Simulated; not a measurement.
## Li$_{3}$Ga$_{2}$: pressure against volume

Li$_{3}$Ga$_{2}$, R-3m, a = 4.372 Å, c = 13.815 Å. The structure is a COD entry; whether it is the stable form wasn't checked. The program: PBE, PAW, 420 eV, Γ-centred 12×12×12 mesh on 5 atoms, Gaussian smearing 0.10 eV; no spin polarisation. Shape and atoms are relaxed at each volume; pressure is positive in compression.

| V (Å³/atom) | P (GPa) |
| --- | --- |
| 13.418 | 6.31 |
| 13.876 | 4.35 |
| 14.333 | 2.67 |
| 14.791 | 1.23 |
| 15.248 | 0.00 |
| 15.705 | -1.05 |
| 16.163 | -1.94 |
| 16.773 | ? |

Take V0 = 15.248 Å³/atom, fit the third-order Birch–Murnaghan form to the other rows, and predict the missing pressure.

With the Eulerian strain f = ½[(V0/V)^(2/3) − 1] and y = P/[3f(1 + 2f)^(5/2)], the form is the line y = B0 + 1.5 B0 (B0′ − 4) f. Rows (f, y): 0.04449, 38.2; 0.03244, 38.2; 0.02106, 38.1; 0.01025, 38.0; -0.00975, 37.7; -0.01905, 37.4. Means f = 0.01324, y = 37.933; Σ(Δf)² = 0.002986, ΣΔfΔy = 0.03714; the slope is their ratio. y = 37.77 + 12.44 f GPa, so B0 = 37.8 GPa and B0′ = 4 + 2 × (12.44)/(3 × 37.77) = 4.22. At V = 16.773, f = -0.03079, y = 37.39 and P = -2.95 GPa. The run gave -2.93 GPa, so the fit is 0.02 GPa too low, a small miss on the scale of the series. The form still works here, 22 % of the fitted range beyond its end.

Wall time of the runs with 5 atoms in the input, where recorded: PBE fixed-volume relaxation (7 runs), 41 to 70 s each; PBE cell relaxation, 85 s. They ran on one thread of Arm Neoverse V2. The times give a sense of scale, and aren't a controlled comparison. The hosts were shared with other jobs. The program was a development build.
